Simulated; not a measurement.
A 5-atom cell of CaZn2As2 started from a crystallographic database was relaxed with 4 functionals in a plane-wave code, cell and atoms free, the symmetry of the start kept (meshes: PBE 6×6×4, r2SCAN 6×6×4, PBEsol 6×6×4, LDA 6×6×4). No spin polarisation and no zero-point or thermal motion.

The r2SCAN result:
```cif
data_structure
_symmetry_space_group_name_H-M 'P 1'
_symmetry_Int_Tables_number 1
_cell_length_a 4.1471
_cell_length_b 4.1471
_cell_length_c 6.9877
_cell_angle_alpha 90.000
_cell_angle_beta 90.000
_cell_angle_gamma 120.000
_cell_volume 104.08
loop_
_atom_site_label
_atom_site_type_symbol
_atom_site_fract_x
_atom_site_fract_y
_atom_site_fract_z
_atom_site_occupancy
Ca1 Ca 0.00000 0.00000 0.00000 1
Zn1 Zn 0.33333 0.66667 0.63075 1
Zn2 Zn 0.66667 0.33333 0.36925 1
As1 As 0.33333 0.66667 0.25954 1
As2 As 0.66667 0.33333 0.74046 1
```

It is trigonal, P-3m1 (No. 164); conventional cell a = 4.147 Å, c = 6.988 Å, 20.82 Å³ an atom. Around Ca lie 6 As at 3.00 Å; around Zn lie 4 As at 2.51–2.59 Å; around As lie 4 Zn at 2.51–2.59 Å and 3 Ca at 3.00 Å.

(1) Order the functionals by the relaxed volume, smallest first.
A. LDA
B. r2SCAN
C. PBE
D. PBEsol

(2) What lattice does LDA give?

(3) How does the cell change with PBEsol?

(4) Held at the r2SCAN cell, what mean stress do LDA and PBE find, and does its sign point to their own minimum?

Answers

(1) A (19.53 Å³/atom), D (20.30 Å³/atom), B (20.82 Å³/atom), C (21.35 Å³/atom).

(2) a = 4.070 Å, c = 6.806 Å; the volume differs by -6.2 % from r2SCAN's. Ca has 6 As at 2.93 Å; Zn has 4 As at 2.47–2.55 Å; As has 4 Zn at 2.47–2.55 Å and 3 Ca at 2.93 Å.

(3) a = 4.120 Å, c = 6.904 Å; the volume differs by -2.5 % from r2SCAN's. Around Ca lie 6 As at 2.97 Å; around Zn lie 4 As at 2.50–2.58 Å; around As lie 4 Zn at 2.50–2.58 Å and 3 Ca at 2.97 Å.

(4) Yes. LDA -3.96 GPa, and its relaxed volume is -6.2 % from r2SCAN's; PBE +1.79 GPa, and its relaxed volume is +2.6 % from r2SCAN's. Compression counts positive, so a positive stress asks for a larger cell.

Wall-clock times with 5 atoms in the input: LDA single point, 5.8 s; PBE relaxation, 8.3 s; PBE band structure, 8.3 s; PBEsol relaxation, 10 s; LDA relaxation, 13 s; r2SCAN relaxation, 24 s. They ran on 2 threads of AMD EPYC 7R13 (Zen 3). Launch command: `dft run input.yaml --threads 2 --pin off --max-ram 20275MiB --backend cpu --events-out ev --progress --plain --runs-dir out`. The times give a sense of scale, and aren't a controlled comparison. The hosts were shared, and the program was a development build.
